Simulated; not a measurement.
A relaxation computed with an electronic-structure code, from input to last step.

```yaml
crystal:
  lattice:
    - [-2.0973, 2.0973, 9.761]
    - [2.0973, -2.0973, 9.761]
    - [2.0973, 2.0973, -9.761]
  atoms:
    - { symbol: Ba, position: [0.669425, 0.669425, 0.0] }
    - { symbol: Ba, position: [0.330575, 0.330575, 0.0] }
    - { symbol: Fe, position: [0.0, 0.5, 0.5], spin: 3.73 }
    - { symbol: Fe, position: [0.5, 0.0, 0.5], spin: 3.73 }
    - { symbol: Se, position: [0.08982, 0.08982, 0.0] }
    - { symbol: Se, position: [0.91018, 0.91018, 0.0] }
    - { symbol: O, position: [0.5, 0.5, 0.0], spin: 0.18 }
    - { symbol: F, position: [0.25, 0.75, 0.5] }
    - { symbol: F, position: [0.75, 0.25, 0.5] }
basis:
  ecutwfc: 420
kpoints:
  mp_grid: { grid: [10, 10, 10] }
hamiltonian:
  xc: pbe
  hubbard: { sites: [{ species: Fe, l: d, u_eff: 5.3 }] }
scf:
  occupations: { method: gaussian, width: 0.02 }
output:
  forces: true
  stress: true
  eigenvalues: true
  populations: true
magnetization:
  spin_polarized: true
relax:
  adjacent_minimum: "off"
  f_tol: 0.005
  max_steps: 80
  cell: { stress_tol: 0.05 }
```

```bash
dft run input.yaml --threads 2 --pin off --max-ram 5120MiB --backend cpu --events-out ev --progress --plain --runs-dir out
```

All numbers below come from DFT PBE+U, scalar-relativistic, plane waves, PAW.

Of 9 frames 8 are shown, positions in Å and forces in eV/Å; the SCF threshold varies from step to step. Steps run on the plane waves of an earlier cell, with a Pulay correction in the pressure. The basis is chosen afresh for the last frame, the zero of the energies, and at times for earlier ones too; energy and pressure step there, also at an unchanged geometry.

```xyz
9
Lattice="-2.0973 2.0973 9.7610 2.0973 -2.0973 9.7610 2.0973 2.0973 -9.7610" Properties=species:S:1:pos:R:3:forces:R:3 pbc="T T T" step=1 free_energy_over_end_meV_per_atom=12.35 pressure_GPa=3.79
Ba    0.0000    0.0000   13.0685    0.0000    0.0000   -0.0017
Ba    0.0000    0.0000    6.4535    0.0000    0.0000    0.0017
Fe    2.0973    0.0000    0.0000    0.0000    0.0000    0.0000
Fe    0.0000    2.0973    0.0000    0.0000    0.0000    0.0000
Se    0.0000    0.0000    1.7535    0.0000    0.0000    0.3671
Se    0.0000    0.0000   17.7685    0.0000    0.0000   -0.3671
O     0.0000    0.0000    9.7610    0.0000    0.0000    0.0000
F     2.0973    0.0000    4.8805    0.0000    0.0000    0.0000
F     0.0000    2.0973    4.8805    0.0000    0.0000    0.0000
9
Lattice="-2.1386 2.1386 10.2333 2.1386 -2.1386 10.2333 2.1386 2.1386 -10.2333" Properties=species:S:1:pos:R:3:forces:R:3 pbc="T T T" step=2 free_energy_over_end_meV_per_atom=13.46 pressure_GPa=-1.51
Ba    0.0000    0.0000   13.8012    0.0000    0.0000   -0.5426
Ba    0.0000    0.0000    6.6654    0.0000    0.0000    0.5426
Fe    2.1386    0.0000    0.0000    0.0000    0.0000    0.0000
Fe    0.0000    2.1386    0.0000    0.0000    0.0000    0.0000
Se    0.0000    0.0000    1.8238    0.0000    0.0000    0.2406
Se    0.0000    0.0000   18.6428    0.0000    0.0000   -0.2406
O     0.0000    0.0000   10.2333    0.0000    0.0000    0.0000
F     2.1386    0.0000    5.1167    0.0000    0.0000    0.0000
F     0.0000    2.1386    5.1167    0.0000    0.0000    0.0000
9
Lattice="-2.1340 2.1340 10.0745 2.1340 -2.1340 10.0745 2.1340 2.1340 -10.0745" Properties=species:S:1:pos:R:3:forces:R:3 pbc="T T T" step=3 free_energy_over_end_meV_per_atom=11.52 pressure_GPa=-1.41
Ba    0.0000    0.0000   13.4315    0.0000    0.0000    0.7622
Ba    0.0000    0.0000    6.7175    0.0000    0.0000   -0.7622
Fe    2.1340    0.0000    0.0000    0.0000    0.0000    0.0000
Fe    0.0000    2.1340    0.0000    0.0000    0.0000    0.0000
Se    0.0000    0.0000    1.8220    0.0000    0.0000   -0.1184
Se    0.0000    0.0000   18.3270    0.0000    0.0000    0.1184
O     0.0000    0.0000   10.0745    0.0000    0.0000    0.0000
F     2.1340    0.0000    5.0373    0.0000    0.0000    0.0000
F     0.0000    2.1340    5.0373    0.0000    0.0000    0.0000
9
Lattice="-2.1327 2.1327 9.9492 2.1327 -2.1327 9.9492 2.1327 2.1327 -9.9492" Properties=species:S:1:pos:R:3:forces:R:3 pbc="T T T" step=4 free_energy_over_end_meV_per_atom=2.02 pressure_GPa=-0.27
Ba    0.0000    0.0000   13.3418    0.0000    0.0000    0.0443
Ba    0.0000    0.0000    6.5566    0.0000    0.0000   -0.0443
Fe    2.1327    0.0000    0.0000    0.0000    0.0000    0.0000
Fe    0.0000    2.1327    0.0000    0.0000    0.0000    0.0000
Se    0.0000    0.0000    1.8125    0.0000    0.0000    0.0067
Se    0.0000    0.0000   18.0859    0.0000    0.0000   -0.0067
O     0.0000    0.0000    9.9492    0.0000    0.0000    0.0000
F     2.1327    0.0000    4.9746    0.0000    0.0000    0.0000
F     0.0000    2.1327    4.9746    0.0000    0.0000    0.0000
9
Lattice="-2.1325 2.1325 9.9121 2.1325 -2.1325 9.9121 2.1325 2.1325 -9.9121" Properties=species:S:1:pos:R:3:forces:R:3 pbc="T T T" step=5 free_energy_over_end_meV_per_atom=1.74 pressure_GPa=-0.04
Ba    0.0000    0.0000   13.2953    0.0000    0.0000    0.0024
Ba    0.0000    0.0000    6.5288    0.0000    0.0000   -0.0024
Fe    2.1325    0.0000    0.0000    0.0000    0.0000    0.0000
Fe    0.0000    2.1325    0.0000    0.0000    0.0000    0.0000
Se    0.0000    0.0000    1.8099    0.0000    0.0000    0.0063
Se    0.0000    0.0000   18.0142    0.0000    0.0000   -0.0063
O     0.0000    0.0000    9.9121    0.0000    0.0000    0.0000
F     2.1325    0.0000    4.9560    0.0000    0.0000    0.0000
F     0.0000    2.1325    4.9560    0.0000    0.0000    0.0000
9
Lattice="-2.1337 2.1337 9.8853 2.1337 -2.1337 9.8853 2.1337 2.1337 -9.8853" Properties=species:S:1:pos:R:3:forces:R:3 pbc="T T T" step=6 free_energy_over_end_meV_per_atom=1.67 pressure_GPa=0.02
Ba    0.0000    0.0000   13.2593    0.0000    0.0000   -0.0015
Ba    0.0000    0.0000    6.5113    0.0000    0.0000    0.0015
Fe    2.1337    0.0000    0.0000    0.0000    0.0000    0.0000
Fe    0.0000    2.1337    0.0000    0.0000    0.0000    0.0000
Se    0.0000    0.0000    1.8083    0.0000    0.0000   -0.0017
Se    0.0000    0.0000   17.9623    0.0000    0.0000    0.0017
O     0.0000    0.0000    9.8853    0.0000    0.0000    0.0000
F     2.1337    0.0000    4.9426    0.0000    0.0000    0.0000
F     0.0000    2.1337    4.9426    0.0000    0.0000    0.0000
9
Lattice="-2.1337 2.1337 9.8853 2.1337 -2.1337 9.8853 2.1337 2.1337 -9.8853" Properties=species:S:1:pos:R:3:forces:R:3 pbc="T T T" step=7 free_energy_over_end_meV_per_atom=0.03 pressure_GPa=0.16
Ba    0.0000    0.0000   13.2593    0.0000    0.0000   -0.0016
Ba    0.0000    0.0000    6.5113    0.0000    0.0000    0.0016
Fe    2.1337    0.0000    0.0000    0.0000    0.0000    0.0000
Fe    0.0000    2.1337    0.0000    0.0000    0.0000    0.0000
Se    0.0000    0.0000    1.8083    0.0000    0.0000   -0.0018
Se    0.0000    0.0000   17.9623    0.0000    0.0000    0.0018
O     0.0000    0.0000    9.8853    0.0000    0.0000    0.0000
F     2.1337    0.0000    4.9426    0.0000    0.0000    0.0000
F     0.0000    2.1337    4.9426    0.0000    0.0000    0.0000
9
Lattice="-2.1351 2.1351 9.8948 2.1351 -2.1351 9.8948 2.1351 2.1351 -9.8948" Properties=species:S:1:pos:R:3:forces:R:3 pbc="T T T" step=9 free_energy_over_end_meV_per_atom=0.00 pressure_GPa=0.02
Ba    0.0000    0.0000   13.2728    0.0000    0.0000   -0.0004
Ba    0.0000    0.0000    6.5169    0.0000    0.0000    0.0004
Fe    2.1351    0.0000    0.0000    0.0000    0.0000    0.0000
Fe    0.0000    2.1351    0.0000    0.0000    0.0000    0.0000
Se    0.0000    0.0000    1.8091    0.0000    0.0000   -0.0023
Se    0.0000    0.0000   17.9805    0.0000    0.0000    0.0023
O     0.0000    0.0000    9.8948    0.0000    0.0000    0.0000
F     2.1351    0.0000    4.9474    0.0000    0.0000    0.0000
F     0.0000    2.1351    4.9474    0.0000    0.0000    0.0000
```

The run took 12 min on 2 threads of Intel(R) Xeon(R) Platinum 8488C (Sapphire Rapids), with other jobs on the host, peak memory 2.8 GiB.

The state reached may not be the lowest one. Spin-orbit coupling is left out, which matters for the bands of heavy elements. The program reads another magnetic order as possibly lower. Moments started parallel, and an antiferromagnetic order may lie lower.